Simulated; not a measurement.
## Forms of KI: one energy to predict

Method: DFT PBE, scalar-relativistic, plane waves, PAW. Settings: cutoff 420 eV, Γ-centred meshes spaced at most about 0.3 Å⁻¹ (2π included), Gaussian smearing. No spin polarisation.

Temperature and zero-point effects are left out. Rows are sorted by volume; energies count from the lowest form computed. Coordination counts I atoms around K (those within 1.25 times the shortest such distance or 1.15 times the sum of covalent radii).

| row | form | source | atoms | coordination | V (Å³/atom) | gap on mesh (eV) | ΔE (meV/atom) |
| --- | --- | --- | --- | --- | --- | --- | --- |
| 1 | caesium chloride type, Pm-3m | Materials Project | 2 | K 8 | 40.9 | 3.25 | 70 |
| 2 | rock salt type, Fm-3m | COD | 2 | K 6 | 46.2 | 3.86 | 0 |
| 3 | nickel arsenide type, P6_3/mmc | Materials Project, symmetry changed | 4 | K 6 | 46.4 | 3.78 | 19 |
| 4 | tungsten carbide type, P-6m2 | invented | 2 | K 6 | 46.6 | 3.63 | ? |
| 5 | P6_3/mmc | invented | 4 | K 5 | 57.1 | 3.75 | 40 |
| 6 | P4/mmm | invented | 2 | K 4 | 83.8 | 3.65 | 138 |
| 7 | P4/nmm | invented | 4 | K 4 | 110.0 | 3.87 | 136 |

The cell of row 4:

```xyz
2
Lattice="4.8916 0.0000 0.0000 -2.4458 4.2362 0.0000 0.0000 0.0000 4.4979" Properties=species:S:1:pos:R:3 pbc="T T T"
K     0.0000    0.0000    0.0000
I     2.4458    1.4121    2.2489
```

Question: How far above the lowest form does the open row lie?

Answer: 44 meV/atom, which puts it level, within the accuracy, with row 5 and below row 1. Counting I atoms around K, row 4 and the lowest form (row 2) both have K 6.

The lowest form is a structure that the Crystallography Open Database (COD) lists.

No dispersion correction is applied, so the spacing and binding between layers, chains or molecules are poorly described (P4/nmm, P4/mmm), and this can change margins and order among such cells. Spin–orbit coupling, which can matter for I, is left out. Kohn–Sham gaps at this level usually fall short of measured ones. The missing spin–orbit coupling can work the other way here. Cells relaxed within their symmetry can be saddle points. Some structure types and database cells were kept out of the candidates from the start, so a known form may be missing.
